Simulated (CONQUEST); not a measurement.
Crystal: GaP.

```
Ga P
1.0
     3.85409    0.00000    0.00000
     0.00000    3.85409    0.00000
     0.00000    0.00000    5.45050
Ga P
2 2
Direct
  0.00885 0.00717 0.99145
  0.50885 0.50717 0.49145
  0.00019 0.50025 0.24738
  0.50019 0.00025 0.74738
```

The cell isn't the ideal one: atoms moved at random, drawn with an rms of 0.05 Å.

Base run:

```yaml
Program: CONQUEST 1.3
Functional: PBE
Potentials_or_basis: PseudoDojo NC PBE, DZP, multi-site functions of range 6.5 bohr, grid cutoff 120 Ha
k_mesh: 7 × 7 × 5
Occupations: fermi-dirac, width 0.05 eV
Spin: no spin polarisation
```

Its results: band gap on the k mesh 2.32 eV; pressure 4.4 GPa; largest force 0.587 eV/Å.

Task: The run is repeated on the same cell with these changes: potentials or basis from PseudoDojo NC PBE, DZP, multi-site functions of range 6.5 bohr, grid cutoff 120 Ha to PseudoDojo NC PBE, SZ, grid cutoff 120 Ha. What comes out?

Result: Band gap on the k mesh 1.95 eV; pressure 9.1 GPa; largest force 0.753 eV/Å.

Caveats: an odd mesh through Γ misses points on the zone boundary, where band edges often lie; the basis of atomic orbitals isn't converged, which shifts pressures, moduli and gaps; multi-site functions contract the basis, which raises the energy a little and makes forces and stress less exact (some runs); the atomic basis is small (some runs).

Timing: of two timed runs behind this (PBE single point), the shorter needed 10 s of wall time and the longer 44 s, on one thread of Intel Xeon 6975P-C (Granite Rapids). Launch command: `Conquest`. The hosts were shared with other jobs.
